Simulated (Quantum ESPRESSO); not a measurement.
# AgI (Iodargyrite) (P6_3mc) in Quantum ESPRESSO: notebook, part 2 of 2

Quantum ESPRESSO 7.5. Earlier steps stand in the parts before.

### Step 3. Wannier functions, LDA

pw.in

```
&CONTROL
  calculation = 'scf'
  prefix = 'pwscf'
  outdir = './tmp'
  pseudo_dir = './pseudo'
  tprnfor = .true.
  tstress = .true.
  disk_io = 'low'
/
&SYSTEM
  ibrav = 0
  nat = 4
  ntyp = 2
  ecutwfc = 36
  ecutrho = 216
  nbnd = 26
  occupations = 'smearing'
  smearing = 'fd'
  degauss = 0.00367493
/
&ELECTRONS
  conv_thr = 8d-10
  electron_maxstep = 120
  mixing_beta = 0.5
/
ATOMIC_SPECIES
I    126.9045 I.LDA_PW-JTH.UPF
Ag   107.8682 Ag.LDA_PW-JTH.UPF
CELL_PARAMETERS angstrom
   4.5900000000    0.0000000000    0.0000000000
  -2.2950000000    3.9750566034    0.0000000000
   0.0000000000    0.0000000000    7.5200000000
ATOMIC_POSITIONS crystal
I      0.3333333333    0.6666666667    0.5000000000
I      0.6666666667    0.3333333333    0.0000000000
Ag     0.3333333333    0.6666666667    0.1300000000
Ag     0.6666666667    0.3333333333    0.6300000000
K_POINTS automatic
5 5 3 0 0 0
```

nscf.in

```
&CONTROL
  calculation = 'nscf'
  prefix = 'pwscf'
  outdir = './tmp'
  pseudo_dir = './pseudo'
  disk_io = 'low'
/
&SYSTEM
  ibrav = 0
  nat = 4
  ntyp = 2
  ecutwfc = 36
  ecutrho = 216
  nbnd = 39
  occupations = 'smearing'
  smearing = 'fd'
  degauss = 0.00367493
  nosym = .true.
  noinv = .true.
/
&ELECTRONS
  conv_thr = 1d-09
  electron_maxstep = 120
  mixing_beta = 0.5
  diago_full_acc = .true.
/
ATOMIC_SPECIES
I    126.9045 I.LDA_PW-JTH.UPF
Ag   107.8682 Ag.LDA_PW-JTH.UPF
CELL_PARAMETERS angstrom
   4.5900000000    0.0000000000    0.0000000000
  -2.2950000000    3.9750566034    0.0000000000
   0.0000000000    0.0000000000    7.5200000000
ATOMIC_POSITIONS crystal
I      0.3333333333    0.6666666667    0.5000000000
I      0.6666666667    0.3333333333    0.0000000000
Ag     0.3333333333    0.6666666667    0.1300000000
Ag     0.6666666667    0.3333333333    0.6300000000
K_POINTS crystal
32
  0.00000000   0.00000000   0.00000000 3.12500000e-02
  0.00000000   0.00000000   0.50000000 3.12500000e-02
  0.00000000   0.25000000   0.00000000 3.12500000e-02
  0.00000000   0.25000000   0.50000000 3.12500000e-02
  0.00000000   0.50000000   0.00000000 3.12500000e-02
  0.00000000   0.50000000   0.50000000 3.12500000e-02
  0.00000000   0.75000000   0.00000000 3.12500000e-02
  0.00000000   0.75000000   0.50000000 3.12500000e-02
  0.25000000   0.00000000   0.00000000 3.12500000e-02
  0.25000000   0.00000000   0.50000000 3.12500000e-02
  0.25000000   0.25000000   0.00000000 3.12500000e-02
  0.25000000   0.25000000   0.50000000 3.12500000e-02
  0.25000000   0.50000000   0.00000000 3.12500000e-02
  0.25000000   0.50000000   0.50000000 3.12500000e-02
  0.25000000   0.75000000   0.00000000 3.12500000e-02
  0.25000000   0.75000000   0.50000000 3.12500000e-02
  0.50000000   0.00000000   0.00000000 3.12500000e-02
  0.50000000   0.00000000   0.50000000 3.12500000e-02
  0.50000000   0.25000000   0.00000000 3.12500000e-02
  0.50000000   0.25000000   0.50000000 3.12500000e-02
  0.50000000   0.50000000   0.00000000 3.12500000e-02
  0.50000000   0.50000000   0.50000000 3.12500000e-02
  0.50000000   0.75000000   0.00000000 3.12500000e-02
  0.50000000   0.75000000   0.50000000 3.12500000e-02
  0.75000000   0.00000000   0.00000000 3.12500000e-02
  0.75000000   0.00000000   0.50000000 3.12500000e-02
  0.75000000   0.25000000   0.00000000 3.12500000e-02
  0.75000000   0.25000000   0.50000000 3.12500000e-02
  0.75000000   0.50000000   0.00000000 3.12500000e-02
  0.75000000   0.50000000   0.50000000 3.12500000e-02
  0.75000000   0.75000000   0.00000000 3.12500000e-02
  0.75000000   0.75000000   0.50000000 3.12500000e-02
```

pw2wan.in

```
&INPUTPP
  prefix = 'pwscf'
  outdir = './tmp'
  seedname = 'w'
  write_mmn = .true.
  write_amn = .true.
  scdm_proj = .true.
  scdm_entanglement = 'erfc'
  scdm_mu = 7.37
  scdm_sigma = 2
/
```

bands.in

```
&CONTROL
  calculation = 'bands'
  prefix = 'pwscf'
  outdir = './tmp'
  pseudo_dir = './pseudo'
  disk_io = 'low'
/
&SYSTEM
  ibrav = 0
  nat = 4
  ntyp = 2
  ecutwfc = 36
  ecutrho = 216
  nbnd = 39
  occupations = 'smearing'
  smearing = 'fd'
  degauss = 0.00367493
/
&ELECTRONS
  conv_thr = 1d-08
  electron_maxstep = 120
  mixing_beta = 0.5
  diago_full_acc = .true.
/
ATOMIC_SPECIES
I    126.9045 I.LDA_PW-JTH.UPF
Ag   107.8682 Ag.LDA_PW-JTH.UPF
CELL_PARAMETERS angstrom
   4.5900000000    0.0000000000    0.0000000000
  -2.2950000000    3.9750566034    0.0000000000
   0.0000000000    0.0000000000    7.5200000000
ATOMIC_POSITIONS crystal
I      0.3333333333    0.6666666667    0.5000000000
I      0.6666666667    0.3333333333    0.0000000000
Ag     0.3333333333    0.6666666667    0.1300000000
Ag     0.6666666667    0.3333333333    0.6300000000
K_POINTS crystal
87
  0.00000000   0.00000000   0.00000000 1
  0.04166700   0.00000000   0.00000000 1
  0.08333300   0.00000000   0.00000000 1
  0.12500000   0.00000000   0.00000000 1
  0.16666700   0.00000000   0.00000000 1
  0.20833300   0.00000000   0.00000000 1
[... 79 lines left out ...]
  0.33333300   0.33333300   0.41666700 1
  0.33333300   0.33333300   0.50000000 1
```

w.win

```
num_wann = 26
num_bands = 39
auto_projections = true
dis_num_iter = 0
num_iter = 400
conv_tol = 1.0d-9
conv_window = 4
num_print_cycles = 40
fermi_energy = 4.819
bands_plot = true
write_hr = true
mp_grid = 4 4 2
begin unit_cell_cart
ang
  4.5900000000   0.0000000000   0.0000000000
 -2.2950000000   3.9750566034   0.0000000000
  0.0000000000   0.0000000000   7.5200000000
end unit_cell_cart
begin atoms_frac
I    0.3333333333   0.6666666667   0.5000000000
I    0.6666666667   0.3333333333   0.0000000000
Ag   0.3333333333   0.6666666667   0.1300000000
Ag   0.6666666667   0.3333333333   0.6300000000
end atoms_frac
begin kpoint_path
G   0.0000000000   0.0000000000   0.0000000000  M   0.5000000000   0.0000000000   0.0000000000
M   0.5000000000   0.0000000000   0.0000000000  K   0.3333333333   0.3333333333   0.0000000000
K   0.3333333333   0.3333333333   0.0000000000  G   0.0000000000   0.0000000000   0.0000000000
G   0.0000000000   0.0000000000   0.0000000000  A   0.0000000000   0.0000000000   0.5000000000
A   0.0000000000   0.0000000000   0.5000000000  L   0.5000000000   0.0000000000   0.5000000000
L   0.5000000000   0.0000000000   0.5000000000  H   0.3333333333   0.3333333333   0.5000000000
H   0.3333333333   0.3333333333   0.5000000000  A   0.0000000000   0.0000000000   0.5000000000
L   0.5000000000   0.0000000000   0.5000000000  M   0.5000000000   0.0000000000   0.0000000000
K   0.3333333333   0.3333333333   0.0000000000  H   0.3333333333   0.3333333333   0.5000000000
end kpoint_path
bands_num_points = 12
begin kpoints
  0.00000000   0.00000000   0.00000000
  0.00000000   0.00000000   0.50000000
  0.00000000   0.25000000   0.00000000
  0.00000000   0.25000000   0.50000000
  0.00000000   0.50000000   0.00000000
  0.00000000   0.50000000   0.50000000
  0.00000000   0.75000000   0.00000000
  0.00000000   0.75000000   0.50000000
  0.25000000   0.00000000   0.00000000
  0.25000000   0.00000000   0.50000000
  0.25000000   0.25000000   0.00000000
  0.25000000   0.25000000   0.50000000
  0.25000000   0.50000000   0.00000000
  0.25000000   0.50000000   0.50000000
  0.25000000   0.75000000   0.00000000
  0.25000000   0.75000000   0.50000000
  0.50000000   0.00000000   0.00000000
  0.50000000   0.00000000   0.50000000
  0.50000000   0.25000000   0.00000000
  0.50000000   0.25000000   0.50000000
  0.50000000   0.50000000   0.00000000
  0.50000000   0.50000000   0.50000000
  0.50000000   0.75000000   0.00000000
  0.50000000   0.75000000   0.50000000
  0.75000000   0.00000000   0.00000000
  0.75000000   0.00000000   0.50000000
  0.75000000   0.25000000   0.00000000
  0.75000000   0.25000000   0.50000000
  0.75000000   0.50000000   0.00000000
  0.75000000   0.50000000   0.50000000
  0.75000000   0.75000000   0.00000000
  0.75000000   0.75000000   0.50000000
end kpoints
```

Potentials or basis: JTH 2.0 LDA.

Run with:

```
$ OMP_NUM_THREADS=1 pw.x -in pw.in > pw.out
$ OMP_NUM_THREADS=1 pw.x -in nscf.in > nscf.out
$ wannier90.x -pp w
$ OMP_NUM_THREADS=1 pw2wannier90.x -in pw2wan.in > pw2wan.out
$ wannier90.x w
$ OMP_NUM_THREADS=1 pw.x -in bands.in > bands.out
```

pw.out:

```text
This program is part of the open-source Quantum ESPRESSO suite
     for quantum simulation of materials; please cite
         "P. Giannozzi et al., J. Phys.:Condens. Matter 21 395502 (2009);
         "P. Giannozzi et al., J. Phys.:Condens. Matter 29 465901 (2017);
         "P. Giannozzi et al., J. Chem. Phys. 152 154105 (2020);
     in publications or presentations arising from this work. More details at

     file I.LDA_PW-JTH.UPF: wavefunction(s)  0S 0P renormalized
     file Ag.LDA_PW-JTH.UPF: wavefunction(s)  0S 5P 0P 4D 0D renormalized
     Message from routine setup:
     using ibrav=0 with symmetry is DISCOURAGED, use correct ibrav instead

     G-vector sticks info
     --------------------
     sticks:   dense  smooth     PW     G-vecs:    dense   smooth      PW
     Sum        1123     745    211                49681    27127    4247

     Using Slab Decomposition

     bravais-lattice index     =            0
     lattice parameter (alat)  =       8.6738  a.u.
     unit-cell volume          =     925.9136 (a.u.)^3
     number of atoms/cell      =            4
     number of atomic types    =            2
     number of electrons       =        36.00
     number of Kohn-Sham states=           26
     kinetic-energy cutoff     =      36.0000  Ry
     charge density cutoff     =     216.0000  Ry
     scf convergence threshold =      8.0E-10
     mixing beta               =       0.5000
     number of iterations used =            8  plain     mixing
     Exchange-correlation= SLA PW NOGX NOGC
                           (   1   4   0   0   0   0   0)

     celldm(1)=   8.673843  celldm(2)=   0.000000  celldm(3)=   0.000000
     celldm(4)=   0.000000  celldm(5)=   0.000000  celldm(6)=   0.000000

     crystal axes: (cart. coord. in units of alat)
               a(1) = (   1.000000   0.000000   0.000000 )
               a(2) = (  -0.500000   0.866025   0.000000 )
               a(3) = (   0.000000   0.000000   1.638344 )

     reciprocal axes: (cart. coord. in units 2 pi/alat)
               b(1) = (  1.000000  0.577350 -0.000000 )
               b(2) = (  0.000000  1.154701  0.000000 )
               b(3) = (  0.000000 -0.000000  0.610372 )

     PseudoPot. # 1 for I  read from file:
     I.LDA_PW-JTH.UPF
     Pseudo is Projector augmented-wave + core cor, Zval =  7.0
     Generated using ATOMPAW code
     Shape of augmentation charge: SINC**2
[... 35 lines left out ...]
     number of k points=    10  Fermi-Dirac smearing, width (Ry)=  0.0037
                       cart. coord. in units 2pi/alat
        k(    1) = (   0.0000000   0.0000000   0.0000000), wk =   0.0266667
        k(    2) = (   0.0000000   0.0000000   0.2034574), wk =   0.0533333
        k(    3) = (   0.0000000   0.2309401   0.0000000), wk =   0.1600000
        k(    4) = (   0.0000000   0.2309401   0.2034574), wk =   0.3200000
        k(    5) = (   0.0000000   0.4618802   0.0000000), wk =   0.1600000
        k(    6) = (   0.0000000   0.4618802   0.2034574), wk =   0.3200000
        k(    7) = (   0.2000000   0.3464102   0.0000000), wk =   0.1600000
        k(    8) = (   0.2000000   0.3464102   0.2034574), wk =   0.3200000
        k(    9) = (   0.2000000   0.5773503   0.0000000), wk =   0.1600000
        k(   10) = (   0.2000000   0.5773503   0.2034574), wk =   0.3200000

     Dense  grid:    49681 G-vectors     FFT dimensions: (  45,  45,  72)

     Smooth grid:    27127 G-vectors     FFT dimensions: (  36,  36,  60)

     Check: negative core charge=   -0.000001

     Initial potential from superposition of free atoms

     starting charge      35.9992, renormalised to      36.0000

     negative rho (up, down):  7.674E-03 0.000E+00
     Starting wfcs are   52 randomized atomic wfcs

     Self-consistent Calculation

     iteration #  1     ecut=    36.00 Ry     beta= 0.50
     Davidson diagonalization with overlap
     ethr =  1.00E-02,  avg # of iterations =  4.3

     Threshold (ethr) on eigenvalues was too large:
     Diagonalizing with lowered threshold

     Davidson diagonalization with overlap
     ethr =  9.68E-05,  avg # of iterations =  4.6

     negative rho (up, down):  8.476E-03 0.000E+00
[... 58 lines left out ...]
     iteration #  8     ecut=    36.00 Ry     beta= 0.50
     Davidson diagonalization with overlap
     ethr =  4.33E-10,  avg # of iterations =  2.0

     negative rho (up, down):  8.655E-03 0.000E+00

     End of self-consistent calculation

          k = 0.0000 0.0000 0.0000 (  3369 PWs)   bands (ev):

    -8.6345  -8.3400   0.0137   0.0345   0.0936   0.0936   0.2533   0.2533
     1.1410   1.1410   1.2383   1.2383   1.3175   3.5165   3.5165   4.2307
     4.2715   4.2715   5.3665   6.7558   9.9618   9.9618  10.0939  10.9210
    10.9210  11.3820
[... 59 lines left out ...]
    -8.2958  -8.2653  -0.0475  -0.0113   0.1983   0.3493   0.4268   0.4806
     1.1792   1.1907   1.3050   1.3511   1.4613   1.5988   2.2210   2.8315
     2.8492   3.2027   7.7557   8.2289   9.3844   9.4402  10.0142  10.9859
    11.9372  12.2675

     the Fermi energy is     4.8429 ev

!    total energy              =   -1425.59610994 Ry
     total all-electron energy =     -1425.596110 Ry
     estimated scf accuracy    <          3.8E-10 Ry
     smearing contrib. (-TS)   =      -0.00000007 Ry
     internal energy E=F+TS    =   -1425.59610987 Ry

     The total energy is F=E-TS. E is the sum of the following terms:
     one-electron contribution =     -60.84985813 Ry
     hartree contribution      =      56.59568223 Ry
     xc contribution           =     -82.49612897 Ry
     ewald contribution        =    -146.87016551 Ry
     one-center paw contrib.   =   -1191.97563950 Ry

     convergence has been achieved in   8 iterations

     negative rho (up, down):  8.655E-03 0.000E+00

     Forces acting on atoms (cartesian axes, Ry/au):

     atom    1 type  1   force =     0.00000000   -0.00000000    0.00312066
     atom    2 type  1   force =     0.00000000    0.00000000    0.00312066
     atom    3 type  2   force =     0.00000000    0.00000000   -0.00312066
     atom    4 type  2   force =    -0.00000000   -0.00000000   -0.00312066

     Total force =     0.006241     Total SCF correction =     0.000006

     Computing stress (Cartesian axis) and pressure

     negative rho (up, down):  8.655E-03 0.000E+00
          total   stress  (Ry/bohr**3)                   (kbar)     P=      -21.05
  -0.00015227  -0.00000000   0.00000000          -22.40       -0.00        0.00
  -0.00000000  -0.00015227   0.00000000           -0.00      -22.40        0.00
  -0.00000000  -0.00000000  -0.00012468           -0.00       -0.00      -18.34

=------------------------------------------------------------------------------=
   JOB DONE.
=------------------------------------------------------------------------------=
```

Wall time 2.1 min (1 thread of Intel Xeon 6975P-C (Granite Rapids), shared host); peak memory 0.24 GiB.

Results:

```
Free energy                   : -19396.2232 eV
Pressure                      : -2.1 GPa
Largest force                 : 0.080 eV/Å
Band gap on the k mesh        : 1.09 eV, direct
Band gap along the path       : 1.09 eV, direct
Total Wannier spread          : 62.22 Å² over 26 functions
RMS miss of the Wannier bands : 0.019 eV
```

Forces on the atoms (eV/Å):
```
I    0.000  0.000  0.080
I    0.000  0.000  0.080
Ag   0.000  0.000 -0.080
Ag   0.000  0.000 -0.080
```

Levels at the corners of the path, in eV from the valence-band top:
```tsv
point	band 15	band 16	band 17	band 18	band 19	band 20	band 21	band 22
Γ	-0.76	-0.04	0.00	0.00	1.09	2.48	5.69	5.69
M	-2.22	-1.81	-1.07	-0.68	3.15	3.45	4.65	5.72
K	-2.59	-1.55	-1.55	-1.28	4.16	4.38	4.38	6.58
Γ	-0.76	-0.04	0.00	0.00	1.09	2.48	5.69	5.69
A	-0.39	-0.39	-0.39	-0.39	2.47	2.47	5.51	5.51
L	-1.25	-1.25	-1.24	-1.24	3.05	3.05	4.78	4.78
H	-1.93	-1.93	-1.14	-1.14	3.77	3.77	5.49	5.49
A	-0.39	-0.39	-0.39	-0.39	2.47	2.47	5.51	5.51
L	-1.25	-1.25	-1.24	-1.24	3.05	3.05	4.78	4.78
M	-2.22	-1.81	-1.07	-0.68	3.15	3.45	4.65	5.72
K	-2.59	-1.55	-1.55	-1.28	4.16	4.38	4.38	6.58
H	-1.93	-1.93	-1.14	-1.14	3.77	3.77	5.49	5.49
```

Wannier functions:
| function | nearest atom | distance (Å) | spread (Å²) | on-site energy from the reference level (eV) |
| --- | --- | --- | --- | --- |
| 1 | 3 Ag | 0.02 | 0.75 | -3.51 |
| 2 | 4 Ag | 0.01 | 0.73 | -3.54 |
| 3 | 3 Ag | 0.05 | 0.85 | -3.34 |
| 4 | 4 Ag | 0.08 | 0.93 | -3.24 |
| 5 | 3 Ag | 0.04 | 0.80 | -3.42 |
| 6 | 4 Ag | 0.04 | 0.79 | -3.44 |
| 7 | 4 Ag | 0.06 | 0.88 | -3.35 |
| 8 | 3 Ag | 1.10 | 5.02 | 3.15 |
| 9 | 3 Ag | 1.10 | 4.85 | 3.05 |
| 10 | 4 Ag | 1.10 | 4.84 | 3.01 |
| 11 | 1 I | 0.63 | 1.88 | -3.99 |
| 12 | 2 I | 0.63 | 1.80 | -4.07 |
| 13 | 1 I | 0.62 | 1.83 | -4.06 |
| 14 | 2 I | 0.62 | 1.78 | -4.11 |
| 15 | 2 I | 0.62 | 1.89 | -4.03 |
| 16 | 1 I | 0.62 | 1.82 | -4.10 |
| 17 | 4 Ag | 1.13 | 4.85 | 3.00 |
| 18 | 3 Ag | 0.05 | 0.84 | -3.35 |
| 19 | 1 I | 0.62 | 1.86 | -3.95 |
| 20 | 2 I | 0.63 | 1.91 | -3.79 |
| 21 | 4 Ag | 1.01 | 5.24 | 3.03 |
| 22 | 3 Ag | 1.11 | 4.94 | 3.06 |
| 23 | 4 Ag | 1.12 | 4.67 | 3.10 |
| 24 | 4 Ag | 0.06 | 0.88 | -3.31 |
| 25 | 3 Ag | 0.06 | 0.89 | -3.29 |
| 26 | 3 Ag | 1.25 | 4.70 | 3.26 |

Parts of the spread (Å²): invariant 42.30, diagonal 0.654, off-diagonal 19.27, total 62.22. Against the direct bands the interpolation misses by 19 meV (root mean square) and 118 meV at most, for states up to 1 eV over the reference level.

Caveat: the cutoff is low for these files, which shifts pressure and relaxed volume; spin-orbit coupling is left out, which moves the levels of the heavy elements.
